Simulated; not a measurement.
TlI:

```
Tl I
1.0
     4.19800    0.00000    0.00000
     0.00000    4.19800    0.00000
     0.00000    0.00000    4.19800
Tl I
1 1
Direct
  0.00000 0.00000 0.00000
  0.50000 0.50000 0.50000
```

Base run:

* Program: an electronic-structure code
* Functional: HSE06
* Potentials or basis: built-in PAW
* Cutoff: 420 eV
* Density cutoff: 1680 eV
* k mesh: 4 × 4 × 4
* Occupations: fixed
* Spin: no spin polarisation

Its results: band gap on the k mesh 2.25 eV, indirect (least direct gap 2.59 eV).

Task: The run is repeated on the same cell with these changes: functional from HSE06 to PBE0; level from hse06 to pbe0. What comes out?

Result: Band gap on the k mesh 2.88 eV, indirect (least direct gap 3.21 eV).

Caveats: spin-orbit coupling is left out, which as a rule narrows the gap of such compounds by several tenths of an eV.

Not every run made on this cell is shown here.

Wall time of the runs with 2 atoms in the input: PBE0 band structure, 15 s; HSE06 band structure, 16 s. They ran on one NVIDIA H100 GPU, with 2 threads of AMD EPYC 7R13 (Zen 3). This isn't a like-for-like benchmark. The hosts were shared with other jobs. The program was a development build.
